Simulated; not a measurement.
Below is the output of a Python script on the program, Python API that makes a calculation of the dielectric tensor and Born charges of TlAsF6, space group R-3. Write a script that gives it. Use: PBEsol, PAW, the default cutoff (420 eV here), 4×4×4 k-points, fixed occupations.

```
CELL_PARAMETERS angstrom
3.72072 2.14816 2.48272
-3.72072 2.14816 2.48272
0.00000 -4.29632 2.48272
ATOMIC_POSITIONS crystal
Tl 0.00000 0.00000 0.00000
As 0.50000 0.50000 0.50000
F 0.69805 0.78950 0.42304
F 0.78950 0.42304 0.69805
F 0.21050 0.57696 0.30195
F 0.42304 0.69805 0.78950
F 0.57696 0.30195 0.21050
F 0.30195 0.21050 0.57696
```

Running `python tlasf6.py` prints:
```text
DeckWarning: basis.ecutwfc = 420 eV, auto-derived from the records' recommended cutoffs: set by Tl (normal level)
eps_inf
[[2.481 0.    0.   ]
 [0.    2.481 0.   ]
 [0.    0.    2.557]]
Tl Z* trace/3 = +1.688 e
As Z* trace/3 = +4.104 e
F  Z* trace/3 = -0.965 e
F  Z* trace/3 = -0.965 e
F  Z* trace/3 = -0.965 e
F  Z* trace/3 = -0.965 e
F  Z* trace/3 = -0.965 e
F  Z* trace/3 = -0.965 e
charge neutrality missed by 0.0528 e before the sum rule
```
(Warnings from the package without file and line.)

The script that was run (others could print the same):

`tlasf6.py`:
```python
# -*- coding: utf-8 -*-
"""High-frequency dielectric tensor and Born charges of TlAsF6."""

import dft as az
import numpy as np


def main():
    vectors = np.array([
        [3.72072, 2.14816, 2.48272],
        [-3.72072, 2.14816, 2.48272],
        [0.0, -4.29632, 2.48272],
    ])
    system = (
        az.Lattice.of(vectors)
        .atom("Tl", (0.0, 0.0, 0.0))
        .atom("As", (0.5, 0.5, 0.5))
        .atom("F", (0.69805, 0.7895, 0.42304))
        .atom("F", (0.7895, 0.42304, 0.69805))
        .atom("F", (0.2105, 0.57696, 0.30195))
        .atom("F", (0.42304, 0.69805, 0.7895))
        .atom("F", (0.57696, 0.30195, 0.2105))
        .atom("F", (0.30195, 0.2105, 0.57696))
    )

    # an insulator: whole occupations
    model = (
        system.calculation()
        .functional("PBEsol")
        .pseudopotentials("paw")
        .kpoints(4)
        .occupations("fixed")
        .dielectric()
    )
    result = model.run()
    response = result.dielectric
    eps = np.asarray(response.eps_inf)

    print("eps_inf")
    print(np.round(eps, 3) + 0.0)
    for site, z in zip(result.lattice.sites, response.zstar_e):
        print(f"{site.symbol:2s} Z* trace/3 = {np.trace(z) / 3:+.3f} e")
    print(f"charge neutrality missed by {response.zstar_sum_residual_pre_e:.4f} e before the sum rule")


if __name__ == "__main__":
    main()
```

The Fermi level of a run with fixed occupations marks the highest occupied state on its mesh, not mid-gap. Averages over directions belong to no single polarisation, least of all in layered crystals. Pressure is positive in compression. Spin-orbit coupling, which matters for elements this heavy, is left out. The structure comes from a database of computed cells and needn't be a stable or known phase. This is the electronic (clamped-ion) response; a semilocal gap that is too small tends to raise it. The typed mesh is that of the SCF; the response is solved on denser meshes that the run picks. Hardware and time: 2.8 min on 1 thread of Arm Neoverse V1, on a shared host, peak memory 1.1 GiB.

(A comment or docstring line of the script was reworded after the run, the code is as it ran; lines on the test bed's own set-up are left out of the output.)
